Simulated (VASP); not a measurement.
ScIn3:

```
Sc In
1.0
     4.46000    0.00000    0.00000
     0.00000    4.46000    0.00000
     0.00000    0.00000    4.46000
Sc In
1 3
Cartesian
  0.0000 0.0000 0.0000
  0.0000 2.2300 2.2300
  2.2300 0.0000 2.2300
  2.2300 2.2300 0.0000
```

- Program: VASP 6.6.1
- Task: relaxation of cell and atoms
- Functional: PBE
- Potentials or basis: VASP PAW PBE potentials, release 64 (Sc_sv, In_d)
- Cutoff: 520 eV
- k mesh: 8 × 8 × 8
- Occupations: gaussian, width 0.1 eV
- Spin: no spin polarisation

At the start: pressure 3.4 GPa; volume 22.18 Å³/atom.

Problem. How do energy, volume and symmetry change on relaxing?

Solution. Over 3 steps the energy falls by 12.0 meV/atom and the volume is 23.38 Å³/atom (+5.4 %); space group Pm-3m (No. 221, to 0.05 Å).

Step by step:
| step | energy change (eV) | largest force (eV/Å) | pressure (GPa) | volume (Å³) |
| --- | --- | --- | --- | --- |
| 1 | 0.0000 | 0.0000 | 3.37 | 88.72 |
| 2 | -0.0449 | 0.0000 | -0.71 | 94.84 |
| 3 | -0.0481 | 0.0000 | -0.01 | 93.54 |

Final structure:
```cif
data_structure
_symmetry_space_group_name_H-M 'P 1'
_symmetry_Int_Tables_number 1
_cell_length_a 4.5394
_cell_length_b 4.5394
_cell_length_c 4.5394
_cell_angle_alpha 90.000
_cell_angle_beta 90.000
_cell_angle_gamma 90.000
_cell_volume 93.54
loop_
_atom_site_label
_atom_site_type_symbol
_atom_site_fract_x
_atom_site_fract_y
_atom_site_fract_z
_atom_site_occupancy
Sc1 Sc 0.00000 0.00000 0.00000 1
In1 In 0.00000 0.50000 0.50000 1
In2 In 0.50000 0.00000 0.50000 1
In3 In 0.50000 0.50000 0.00000 1
```

Run time: the PBE cell relaxation behind this (4 atoms in its input) took 2.6 min (wall time) on one MPI rank of Intel Xeon Platinum 8375C (Ice Lake). Command: `mpirun -np 1 vasp_std > vasp.out`. The host was shared with other jobs.
